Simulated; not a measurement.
Electric field gradients in C

```
CELL_PARAMETERS angstrom
2.12732 -1.22828 0.00000
2.12732 1.22828 0.00000
-1.37907 0.00000 3.50283
ATOMIC_POSITIONS crystal
C 0.83336 0.83336 0.00009
C 0.16664 0.16664 0.99991
```

Atom numbers follow the list: C1, C2.

The conventional cell has a = 4.255 Å, b = 2.457 Å, c = 3.765 Å, α = 90.00°, β = 111.49°, γ = 90.00°. C (atom 1) has 3 C at 1.42 Å as nearest neighbours.

The cell is the one relaxed in the Materials Project (mp-169), not relaxed further here; entries there can be hypothetical.

All numbers are computed: DFT, r2SCAN, all-electron PAW with datasets made for the crystal, scalar-relativistic; DFT, r2SCAN, PAW with the program's default frozen-core files, scalar-relativistic.

For the crystal-made all-electron datasets (AE datasets): a Γ-centred 16×16×9 k mesh, Fermi–Dirac smearing of 0.03 eV, cutoff 600 eV (chosen by the program for this cell), no spin polarisation. PAW takes a cutoff of 500 eV at this cell (files made with PBE, cores remade for this functional). The runs share mesh, smearing and spin set-up.

Vzz is the principal value of largest size of the traceless field-gradient tensor, in 10²¹ V/m², and η = (Vxx − Vyy)/Vzz with |Vzz| ≥ |Vyy| ≥ |Vxx|.

| site | site symmetry | Vzz (η), AE datasets | Vzz (η), PAW |
| --- | --- | --- | --- |
| C1 | m | 2.71 (η = 0.00) | 2.48 (η = 0.00) |

The Cartesian tensor at C1 from AE datasets, in 10²¹ V/m²:

```
-1.35  0.00  0.00
 0.00 -1.35  0.00
 0.00  0.00  2.71
```

Cost: of two timed runs behind this (inputs of 2 atoms), the shorter took 28 s of wall time and the longer 47 s, on one thread (processor not recorded). The program was a development build.
